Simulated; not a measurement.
Crystal: CuO (Tenorite).

```xyz
4
Lattice="2.3418 -1.7113 0.0000 2.3418 1.7113 0.0000 -0.8500 0.0000 5.0579" Properties=species:S:1:pos:R:3 pbc="T T T"
Cu    0.7459   -0.8557    2.5289
Cu    1.1709    0.8557    0.0000
O     1.7043    0.2793    3.7934
O     2.1293   -0.2793    1.2645
```

* Program: an electronic-structure code
* Task: relaxation of cell and atoms
* Functional: PBEsol
* Potentials or basis: built-in PAW
* Cutoff: 420 eV (not typed: the program's choice for these potentials)
* k mesh: 10 × 10 × 5
* Occupations: fermi-dirac, width 0.05 eV
* Spin: no spin polarisation

At the start: volume 10.13 Å³/atom.

Q: Where does the relaxation end?

A: It ends after 21 steps and the volume is 10.67 Å³/atom (+5.2 %); space group P4_2/mmc (No. 131, to 0.05 Å).

The path:
| step | energy change (eV) | largest force (eV/Å) | volume (Å³) |
| --- | --- | --- | --- |
| 1 | 0.0000 | 0.3619 | 40.54 |
| 2 | -0.0231 | 0.2980 | 40.67 |
| 3 | -0.0694 | 0.0223 | 41.31 |
| 4 | -0.0825 | 0.0120 | 40.98 |
| 5 | -0.0871 | 0.0004 | 41.71 |
| 6 | -0.0872 | 0.0010 | 41.79 |
| 7 | -0.0872 | 0.0000 | 41.79 |
| 8 | -0.1169 | 0.0018 | 41.79 |
| 9 | -0.1289 | 0.0087 | 42.15 |
| 10 | -0.1325 | 0.0150 | 42.54 |
| 11 | -0.1331 | 0.0017 | 42.48 |
| 12 | -0.1438 | 0.0032 | 42.48 |
| 13 | -0.1466 | 0.0011 | 42.59 |
| 14 | -0.1466 | 0.0013 | 42.65 |
| 15 | -0.1467 | 0.0001 | 42.64 |
| 16 | -0.1488 | 0.0005 | 42.64 |
| 17 | -0.1492 | 0.0002 | 42.66 |
| 18 | -0.1492 | 0.0000 | 42.66 |
| 19 | -0.1495 | 0.0000 | 42.66 |
| 20 | -0.1495 | 0.0000 | 42.66 |
| 21 | -0.1495 | 0.0000 | 42.66 |

Final structure:
```
Cu O
1.0
     2.04502   -2.04328    0.15948
     2.04502    2.04328    0.15948
    -0.39784    0.00000    5.07417
Cu O
2 2
Direct
  0.50000 0.00000 0.50000
  0.00000 0.50000 0.00000
  0.49989 0.50011 0.75000
  0.50011 0.49989 0.25000
```

Caveat: the plane-wave basis is chosen anew once the cell has moved, so the energies of steps on either side of that aren't comparable; the pressure holds a Pulay correction of +0.7 GPa for the finite cutoff; the run has no spin polarisation; the PAW data sets come from PBE, with cores solved anew for the run's functional, which leaves a small shift of forces and pressure.

Run time: the PBEsol cell relaxation behind this (4 atoms in its input) took 28 s of wall time on 2 threads of AMD EPYC 9R45 (Zen 5), with a peak memory of 0.51 GiB. Launch command: `dft run input.yaml --threads 2 --pin off --max-ram 5120MiB --backend cpu --events-out ev --progress --plain --runs-dir out`. The host was shared with other jobs. The program was a development build.
